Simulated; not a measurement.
TiCo3:

```
CELL_PARAMETERS angstrom
3.57100 0.00000 0.00000
0.00000 3.57100 0.00000
0.00000 0.00000 3.57100
ATOMIC_POSITIONS crystal
Co 0.50000 0.50000 0.00000
Co 0.50000 0.00000 0.50000
Co 0.00000 0.50000 0.50000
Ti 0.00000 0.00000 0.00000
```

Below is the output of the program for this cell. Logs are shortened: lines on timing, memory, paths and dates and some standing lists are left out, and cuts for length are marked.

```text
Warning: output.stress: scf.convergence.dr2_threshold = 1e-7 eV (the SCF's general default) is looser than the 4e-10 eV advised for a printed stress (1e-10 eV for each atom of the cell: 4). What an SCF threshold leaves in a stress goes as its square root, and in the free energy as the threshold itself, and one threshold admits the most on a small cell: of the crystals measured, under no hybrid functional and no lock of the moments, on runs that ended without the residual-converged pass, on stresses that held no estimate of that error, the worst erred by over 100 MPa in a component at 1e-7 eV an atom and by under 5 at 1e-10. Every solve of this run answers to scf.convergence.dr2_threshold, and the tensor of one is reported: a single SCF on the reported geometry and on this run's grids (its basis.xc_grid and basis.ecutrho_ratio typed), with scf.convergence.dr2_threshold at 4e-10 eV or tighter, prints it and tightens no other solve. Else set scf.convergence.dr2_threshold to 4e-10 eV or tighter. The threshold is an SCF's pass mark: one that does not reach it within its budget of iterations ends unconverged, or closes short of it on a stop that the run arms, and scf.convergence.dr2_threshold's page says what that costs each kind of run
Warning: RAYON_NUM_THREADS=2 ignored (pool sized by the plan → 2); use --threads N
Engine: dft, x86_64-unknown-linux-gnu
Pseudopotentials: kind: paw
Pseudopotential: Co, paw, valence charge 17, recommended cutoff 420 eV (normal), Co.paw
Pseudopotential: Ti, paw, valence charge 12, recommended cutoff 420 eV (normal), Ti.paw
Functional definition: PBE
  parameter kappa = 0.804
  parameter beta = 0.06672455060314922
  exchange = pbe_x(kappa = kappa, mu = beta*pi^2/3)
  correlation = pbe_c(beta = beta)
Crystal: 4 atoms, lattice volume = 45.538 Å³
Basis set: ecut = 420 eV, 895 PW (Γ), exchange–correlation on 48×48×48 points (8 copies of the dense FFT grid, shifted against one another)
[... 56 lines left out ...]
  E_aug_tail   = 0.000338  (compensation charges beyond the density's cutoff)
  E_ewald      = -9257.561599
  E_smearing   = -0.035686  (= −TS)
  E_closure    = -0.000000  (closes the sum)
  Σ components = -17879.178540   (vs F -17879.178540, Δ=0.00e0)
--- Forces (eV/Å), atoms counted from 1 ---
  atom   1  Co     0.00000000    -0.00000000    -0.00000000
  atom   2  Co     0.00000000    -0.00000000     0.00000000
  atom   3  Co     0.00000000    -0.00000000     0.00000000
  atom   4  Ti    -0.00000000     0.00000000    -0.00000000
  max |Σ_I F_I| component: 4.19e-28 eV/Å
--- Stress (GPa, compression-positive) ---
        5.866299      -0.000000       0.000000
        0.000000       5.866299       0.000000
        0.000000       0.000000       5.866299
  P = ⅓ Tr σ = 5.8663 GPa (58.663 kbar)
--- Band table (eV; the first three rows and the last of 40) ---
  k-point 0 ↑: bands = ["-76.9965", "-76.9511", "-76.9511", "-40.3820", "-40.3820", "-40.3820", "-40.1781", "-40.1781", "-40.1781", "-40.1579", "-40.1579", "-40.1579", "-37.8590", "-14.1351", "-14.1351", "-14.1351", "10.2375", "13.7385", "13.7385", "13.9760", "14.5418", "14.5418", "14.5418", "16.6978", "16.6978", "16.6978", "17.5627", "17.5627", "18.1057", "18.4424", "18.4424", "18.4424", "20.6825", "20.6825", "21.5839", "21.5839", "21.5839", "21.8592", "21.8592", "21.8592", "29.6487", "29.7908"]
  k-point 1 ↑: bands = ["-76.9938", "-76.9538", "-76.9511", "-40.3766", "-40.3766", "-40.3730", "-40.1803", "-40.1803", "-40.1786", "-40.1708", "-40.1610", "-40.1610", "-37.8550", "-14.1523", "-14.1359", "-14.1359", "10.6090", "13.8647", "13.9644", "14.1273", "14.6626", "14.6942", "14.6942", "16.5581", "16.7887", "16.7887", "17.4225", "17.5798", "17.9360", "17.9360", "17.9676", "18.4427", "19.5966", "20.5351", "20.6524", "20.6524", "21.3661", "21.8336", "23.3088", "23.3088", "29.5615", "29.6437"]
  k-point 2 ↑: bands = ["-76.9867", "-76.9606", "-76.9510", "-40.3649", "-40.3649", "-40.3503", "-40.2009", "-40.1877", "-40.1877", "-40.1797", "-40.1652", "-40.1652", "-37.8470", "-14.1865", "-14.1375", "-14.1375", "11.6447", "13.9032", "14.5218", "14.5278", "14.9838", "15.1455", "15.1455", "16.1981", "16.7540", "16.7540", "17.0664", "17.2087", "17.2087", "17.4802", "17.6876", "17.7090", "18.4434", "19.8785", "19.8785", "20.2368", "21.0884", "21.7843", "25.3264", "25.3264", "29.1995", "29.2587"]
  k-point 19 ↓: bands = ["-75.6810", "-75.6810", "-75.6810", "-39.1225", "-39.0887", "-39.0887", "-39.0887", "-38.9174", "-38.9174", "-38.9174", "-38.8726", "-38.8726", "-38.1851", "-14.5157", "-14.5157", "-14.5157", "14.1324", "14.1324", "14.1324", "14.9441", "17.2579", "17.2579", "17.2579", "17.5491", "17.5491", "17.5491", "17.6389", "17.6389", "18.1971", "18.9981", "18.9981", "18.9981", "19.4474", "19.4474", "19.4474", "20.8004", "20.8004", "20.8004", "21.4498", "21.4498", "26.7775", "26.7775"]
--- Relaxed structure (1 steps of the walk, 1 accepted, 0 SCFs on fresh bases) ---
  F+E_penalty+E_count = -17879.17854032 eV   max|allowed force component| = 1.098e-28 eV/Å
  atoms:
    - { symbol: Co, position: [0.5, 0.5, 0.0] }
    - { symbol: Co, position: [0.5, 0.0, 0.5] }
    - { symbol: Co, position: [0.0, 0.5, 0.5] }
    - { symbol: Ti, position: [0.0, 0.0, 0.0] }
```

**Question.** What input gives this log?

**Answer.** Relaxation of the atoms with PBE, collinear spin, ferromagnetic start. The files as run (others can give the same):

input.yaml
```yaml
crystal:
  lattice:
    - [3.571, 0.0, 0.0]
    - [0.0, 3.571, 0.0]
    - [0.0, 0.0, 3.571]
  atoms:
    - { symbol: Co, position: [0.5, 0.5, 0.0], spin: 2.0 }
    - { symbol: Co, position: [0.5, 0.0, 0.5], spin: 2.0 }
    - { symbol: Co, position: [0.0, 0.5, 0.5], spin: 2.0 }
    - { symbol: Ti, position: [0.0, 0.0, 0.0], spin: 1.0 }
hamiltonian:
  xc: pbe
  pseudopotentials: { kind: paw }
magnetization:
  spin_polarized: true
kpoints:
  mp_grid: { grid: [6, 6, 6] }
scf:
  occupations: { method: fermi_dirac, width: 0.05 }
output:
  forces: true
  stress: true
  eigenvalues: true
relax:
  f_tol: 0.01
  max_steps: 40
```

Potentials or basis: built-in PAW.
Launch:
```bash
$ dft run input.yaml --threads 2 --pin off --max-ram 5632MiB --backend cpu --events-out ev --progress --plain --runs-dir out
```

Caveat: the relaxation stopped at its first step, so nothing moved; the starting moments weren't kept; the thresholds are loose for stress.

Timing: the PBE relaxation behind this (4 atoms in its input) needed 1.6 s of wall time on 2 threads of AMD EPYC 9B45 (Zen 5), with a peak memory of 0.44 GiB. The host was shared with other jobs. The program was a development build.
